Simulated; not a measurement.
CoCl$_{2}$, several self-consistent solutions

```
CELL_PARAMETERS angstrom
1.77650 1.02566 5.78633
-1.77650 1.02566 5.78633
0.00000 -4.10265 11.57267
ATOMIC_POSITIONS crystal
Co 0.00000 0.00000 0.00000
Cl 0.58913 0.58913 0.29457
Cl 0.41087 0.41087 0.20543
Co 0.00000 0.00000 0.50000
Cl 0.58913 0.58913 0.79457
Cl 0.41087 0.41087 0.70543
```

All energies were calculated with an electronic-structure code (r2SCAN with U_eff = 3.0 eV on Co d (all-electron-ortho-atomic projectors); 500 eV; 7×7×4 Γ-centred mesh; fermi-dirac occupations of width 0.050 eV). The atoms are fixed and numbered as listed; spin is collinear, without spin-orbit coupling.

The cycle has several fixed points for this cell. Moments (μB):

| state | Co1 | Co4 | other atoms together | size of the net moment a cell |
| --- | --- | --- | --- | --- |
| A | 2.69 | 2.69 | 0.41 | 6.00 |
| B | 2.69 | -2.69 | 0.00 | 0.00 |
| C | 0.00 | 0.00 | 0.00 | 0.00 |

Site moments are taken in small spheres that don't touch (radius about 0.4 of the atom's shortest bond), so those of the magnetic atoms read low, and they needn't add up to the net moment. State C was run without spin polarisation.

Problem. Which state has the lowest energy at zero smearing, and how far up are the others?

Solution. State A (parallel moments) is lowest; B (antiparallel, compensated) lies 1.8 meV above it, C (without moments) lies 859 meV above it, all counted an atom of the cell.

Problem. Which states have a gap on the mesh, and what pressure does each exert on this cell?

Solution. A: gap 3.26 eV, 1.7 GPa; B: gap 3.34 eV, 1.8 GPa; C: no gap, -5.6 GPa (positive in compression). Moments take up room: without them the pressure is lower, so that state wants a smaller cell.

Problem. Compare the parallel order A with the antiparallel order B.

Solution. Between A and B the moments keep their size (2.69 against 2.69 μB in the mean), so the difference mostly measures the exchange between the flipped sites: the parallel order gains 5 meV for each Co atom. The nearest flipped pair stands 3.55 Å apart. Flipped pairs are linked through Cl; the widest Co–Cl–Co angle among the nearer links is 93°, at 3.55 Å between the metal atoms. Links near a right angle give weak superexchange that is often ferromagnetic, which fits.

Problem. What does magnetism gain here?

Solution. 859 meV an atom of the cell, or 2577 meV for each Co atom, against state C, which has none. A run without spin would miss this and give wrong energies and forces. That state isn't the paramagnet, which keeps its moments, so this is no ordering energy, and a U raises it further by its penalty on part-filled orbitals.

The cell is that of a Crystallography Open Database entry, unchanged but doubled along one cell vector so that moments can oppose.

Caveats: only orders that fit this cell and collinear spins were tried, so the true order may need a larger cell or canted moments; atoms and cell are not relaxed, and each state would relax in its own way; the U is a value in common use, not computed for this crystal; the k mesh is coarse, so differences of a few meV are uncertain where a state is a metal; one start a pattern, so a lower state of the same pattern may exist; the nearest magnetic atoms form triangles, which frustrates antiparallel coupling, so the true order may be non-collinear or need another cell.
